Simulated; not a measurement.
Computed with an electronic-structure code, DFT PBE, scalar-relativistic, plane waves, PAW. All cells share a 420 eV cutoff and Γ-centred k meshes spaced at most about 0.3 Å⁻¹ (2π included). No spin polarisation.

Temperature and zero-point effects are left out.

Two relaxed structures of RbAlH₄:

1.

```
Rb Al H
1.0
     1.60690   -9.28340    0.00000
     1.60690    9.28340    0.00000
     0.00000    0.00000    6.73837
Rb Al H
1 1 4
Direct
  0.50000 0.50000 0.50000
  0.50000 0.50000 0.00000
  0.41276 0.58724 0.00000
  0.58724 0.41276 0.00000
  0.00000 0.00000 0.82923
  0.00000 0.00000 0.17077
```

2.

```
Rb Al H
1.0
     9.46208    0.00000    0.00000
     0.00000    5.91171    0.00000
     0.00000    0.00000    7.66386
Rb Al H
4 4 16
Direct
  0.18121 0.25000 0.65960
  0.81878 0.75000 0.34040
  0.31878 0.75000 0.15960
  0.68122 0.25000 0.84040
  0.06223 0.25000 0.18468
  0.93777 0.75000 0.81532
  0.43777 0.75000 0.68468
  0.56223 0.25000 0.31532
  0.08017 0.02615 0.30947
  0.91983 0.97385 0.69053
  0.41983 0.97385 0.80947
  0.91983 0.52615 0.69053
  0.58017 0.02615 0.19053
  0.08017 0.47385 0.30947
  0.58017 0.47385 0.19053
  0.41983 0.52615 0.80947
  0.18870 0.25000 0.03978
  0.81131 0.75000 0.96022
  0.31130 0.75000 0.53978
  0.68869 0.25000 0.46022
  0.40483 0.25000 0.40220
  0.59517 0.75000 0.59780
  0.09517 0.75000 0.90220
  0.90483 0.25000 0.09780
```

Question: Which is lower in energy, and by how much?

Answer: Cell 2 is lower, by 0.31 eV/atom. Cell 1 has space group Cmmm (No. 65), 33.5 Å³/atom and a gap of 2.03 eV on its mesh; cell 2 has space group Pnma (No. 62), 17.9 Å³/atom and a gap of 5.17 eV. Counting H atoms around Al and Rb (those within 1.25 times the shortest such distance or 1.15 times the sum of covalent radii; a plus sign parts nearer from farther groups), cell 1 has Rb 4, Al 2+4 and cell 2 has Rb 12, Al 4. In cell 1, around Rb lie 4 H at 2.74 Å, 2 Rb at 3.21 Å and 2 Al at 3.37 Å; around Al lie 2 H at 1.62 Å, 4 H at 1.98 Å, 2 Al at 3.21 Å and 2 Rb at 3.37 Å; around H on a site of symmetry m2m lies 1 Al at 1.62 Å; 1 more site not described. In cell 2, Rb has 8 H at 2.89–3.14 Å, 2 H at 3.33 Å and 2 H at 3.59 Å; Al is surrounded by 4 H at 1.63–1.64 Å; H on a site of symmetry 1 has 1 Al at 1.64 Å, 3 H at 2.65–2.67 Å and 3 Rb at 2.97–3.14 Å; 2 more sites not described. Origin: cell 1, invented; cell 2, reached from a Materials Project cell.

Weakly bound directions are ill-defined at this level, which has no dispersion term (Cmmm), and this can change margins and order among such cells. Kohn–Sham gaps at this level usually fall short of measured ones. With hydrogen, zero-point motion can shift such differences by 10 meV/atom or more. Cells relaxed within their symmetry can be saddle points.
